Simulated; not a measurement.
## InBi (P4/nmm)

The calculation used DFT r2SCAN, scalar-relativistic, plane waves, PAW.

Plane waves to 500 eV, a k mesh through Γ of 8×8×10 on the computed 4-atom cell and Gaussian smearing (0.10 eV); no spin polarisation.

The structure is relaxed at this level of theory with its symmetry kept. Whether it is the stable form of this composition wasn't checked.

```cif
data_structure
_symmetry_space_group_name_H-M 'P4/nmm:1'
_symmetry_Int_Tables_number 129
_cell_length_a 4.8419
_cell_length_b 4.8419
_cell_length_c 5.3949
_cell_angle_alpha 90.000
_cell_angle_beta 90.000
_cell_angle_gamma 90.000
_cell_volume 126.48
loop_
_atom_site_label
_atom_site_type_symbol
_atom_site_symmetry_multiplicity
_atom_site_Wyckoff_symbol
_atom_site_fract_x
_atom_site_fract_y
_atom_site_fract_z
_atom_site_occupancy
In1 In 2 a 0.00000 0.00000 0.00000 1
Bi1 Bi 2 c 0.00000 0.50000 0.35405 1
```

| Quantity | Value |
| --- | --- |
| Space group | P4/nmm (No. 129) |
| Volume per atom | 31.62 Å³ |
| Formation energy from the elements' standard states (uncorrected) | -0.029 eV/atom |
| Generalised Kohn–Sham band gap | none (metal) |
| Density of states at the Fermi level | 0.67 states/eV per cell |
| Löwdin character within 0.5 eV of the Fermi level | Bi 6p 59 %, In 5p 23 %, In 5s 12 % |
| Bader charges (e) | In (2 in the cell) 0.26, Bi (2 in the cell) -0.26 |

Spin-orbit coupling is left out, which matters for the bands of heavy elements.

Cost: 1 run of about 5.4 core-minutes, on Intel Xeon Processor @ 2.50GHz (Skylake/Cascade Lake) (shared hosts).